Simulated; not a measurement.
# Strain response of SrZrO$_{3}$

Theory: DFT r2SCAN, scalar-relativistic, plane waves, PAW. Settings: 500 eV cutoff, 6×6×6 k-mesh, Gaussian smearing of 0.02 eV, no spin polarisation.

Reference structure (relaxed):

```
Sr Zr O
1.0
     4.14736    0.00000    0.00000
     0.00000    4.14736    0.00000
     0.00000    0.00000    4.14736
Sr Zr O
1 1 3
Direct
  0.50000 0.50000 0.50000
  0.00000 0.00000 0.00000
  0.00000 0.50000 0.00000
  0.00000 0.00000 0.50000
  0.50000 0.00000 0.00000
```

Deformation: biaxial strain in the a-b plane, with the length and tilt of c and the atoms relaxed, all within the symmetry that the strain leaves. Energies are extrapolated to zero smearing. Gaps are generalised Kohn–Sham gaps over the whole zone.

| strain (%) | ΔE (meV/atom) | a (Å) | b (Å) | c (Å) | gap (eV) |
| --- | --- | --- | --- | --- | --- |
| -4.5 | 80.7 | 3.961 | 3.961 | 4.246 | 3.89 |
| -3.0 | 34.1 | 4.023 | 4.023 | 4.210 | 3.90 |
| -1.5 | 8.1 | 4.085 | 4.085 | 4.177 | 3.90 |
| +0.0 | 0.0 | 4.147 | 4.147 | 4.147 | 3.90 |
| +1.5 | 7.3 | 4.210 | 4.210 | 4.120 | 3.78 |
| +3.0 | 28.0 | 4.272 | 4.272 | 4.095 | 3.66 |
| +4.5 | 60.1 | 4.334 | 4.334 | 4.073 | 3.56 |

**Question.** What stiffness (1/V) d²E/dε² at zero strain does a cubic fit over all points give?

**Answer.** A cubic fit gives (1/V) d²E/dε² = 782 GPa at zero strain (twice the biaxial modulus).

**Question.** How does the free axis c answer a small strain?

**Answer.** Between the innermost points its strain is -0.46 times the applied one.

**Question.** How fast does the gap move with strain on either side?

**Answer.** 0 meV per percent on the compressed side and -84 meV per percent on the stretched side; it is indirect at -1.5 %, indirect at zero and indirect at +1.5 %.

Run times: 14 of the runs behind this (inputs of 5 atoms) took 3.3 to 28 s of wall time each (median 19 s), on one thread of Intel Xeon 6975P-C (Granite Rapids). Of these: r2SCAN single point, 3.3 s; r2SCAN cell relaxation (6 runs), 20 to 28 s each. Launch command: `dft run input.yaml --threads 1 --pin off --max-ram 2560MiB --backend cpu --events-out ev --progress --plain --runs-dir out`. This isn't a like-for-like benchmark. The hosts were shared, so the times are rough. The program was a development build.
